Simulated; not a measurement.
# Calculated with an electronic-structure code: Ti$_{5}$Te$_{4}$, single run

Run with:

```bash
dft run input.yaml --threads 1 --pin off --max-ram 2560MiB --backend cpu --events-out ev --progress --plain --runs-dir out
```

Input:

```yaml
crystal:
  lattice:
    - [0.0, 0.0, 3.807566]
    - [5.129918, -5.129918, 1.903783]
    - [5.129918, 5.129918, -1.903783]
  atoms:
    - { symbol: Te, position: [0.2797, 0.7792, 0.3386] }
    - { symbol: Te, position: [0.0589, 0.6614, 0.7792] }
    - { symbol: Te, position: [0.7203, 0.2208, 0.6614] }
    - { symbol: Te, position: [0.9411, 0.3386, 0.2208] }
    - { symbol: Ti, position: [0.0, 0.0, 0.0] }
    - { symbol: Ti, position: [0.3752, 0.9392, 0.6896] }
    - { symbol: Ti, position: [0.3144, 0.3104, 0.9392] }
    - { symbol: Ti, position: [0.6248, 0.0608, 0.3104] }
    - { symbol: Ti, position: [0.6856, 0.6896, 0.0608] }
  symmetry: { tolerance: 0.0003 }
kpoints:
  mp_grid: { grid: [5, 5, 5], shift: [0, 0, 0] }
magnetization:
  spin_polarized: 2.5
scf:
  occupations: { method: fermi_dirac }
  max_iter: 75
hamiltonian:
  pseudopotentials: { kind: paw }
  xc: r2scan
basis:
  ecutwfc: 500
output:
  forces: true
  stress: true
  eigenvalues: true
```

Origin of the cell: a database entry, scaled a little.

Output:

```
Error: YAML parse error: error: line 20 column 19: invalid boolean (strict mode expects true/false)
  --> <input>:20:19
   |
18 |   mp_grid: { grid: [5, 5, 5], shift: [0, 0, 0] }
19 | magnetization:
20 |   spin_polarized: 2.5
   |                   ^ invalid boolean (strict mode expects true/false)
21 | scf:
22 |   occupations: { method: fermi_dirac }
   |
```

Problem. Why did it fail?

Solution. It holds a value of the wrong type: `magnetization.spin_polarized` typed as 2.5. The input was rejected before any iteration.

Timing: the run behind this (9 atoms in its input) lasted 0.01 s of wall time on one thread (processor not recorded). The program was a development build.
